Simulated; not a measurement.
A crystal relaxed with r2SCAN has space group I4/mmm (No. 139) and a = 4.167 Å, c = 13.481 Å.

```json
{"atom": "Xx", "site": "4e", "x": "0.0000", "y": "0.0000", "z": "0.3524"}
{"atom": "Hf", "site": "2a", "x": "0.0000", "y": "0.0000", "z": "0.0000"}
{"atom": "O", "site": "4c", "x": "0.0000", "y": "0.5000", "z": "0.0000"}
{"atom": "O", "site": "4e", "x": "0.0000", "y": "0.0000", "z": "0.1561"}
```

The r2SCAN gap is indirect, 3.84 eV (k = (-0.135, 0.130, 0.135) to M), below the direct gap of 4.04 eV at M. The HSE06 gap is indirect, 4.85 eV (k = (-0.135, 0.130, 0.135) to M), below the direct gap of 5.05 eV at M. Meshes: r2SCAN 8×8×8, HSE06 6×6×6.

Task: Which element is Xx?
A. Ca
B. Ba
C. Mg
D. Sr

Result: B. Xx is Ba: Ba2HfO4 (I4/mmm) from a database structure. Ba is surrounded by 9 O at 2.65–2.95 Å; Hf is surrounded by 6 O at 2.08–2.10 Å; O is surrounded by 2 Hf at 2.08 Å and 4 Ba at 2.88 Å; O is surrounded by 1 Hf at 2.10 Å and 5 Ba at 2.65–2.95 Å.

No spin polarisation and no zero-point or thermal motion.

No spin-orbit coupling is included; it can move band edges with weight on the heavy atoms by tenths of an eV.

Where an edge lies off the special points, it is a point of the mesh or the k point where a search put PBE's edge or least direct gap, reused for the other functionals, whose own edges may lie a little apart.

Coordinates of k points refer to the reciprocal vectors of the primitive cell of the runs.

Run times: 6 timed runs behind this (inputs of 7 atoms) took 8.5 s to 7.4 min of wall time each (median 58 s), on 4 threads of Arm Neoverse V2. Of these: PBE band structure, 8.5 s; r2SCAN single point, 16 s; PBE relaxation, 45 s; r2SCAN relaxation, 70 s; HSE06 single point, 7.3 min. This isn't a like-for-like benchmark. The hosts were shared with other jobs. The program was a development build.
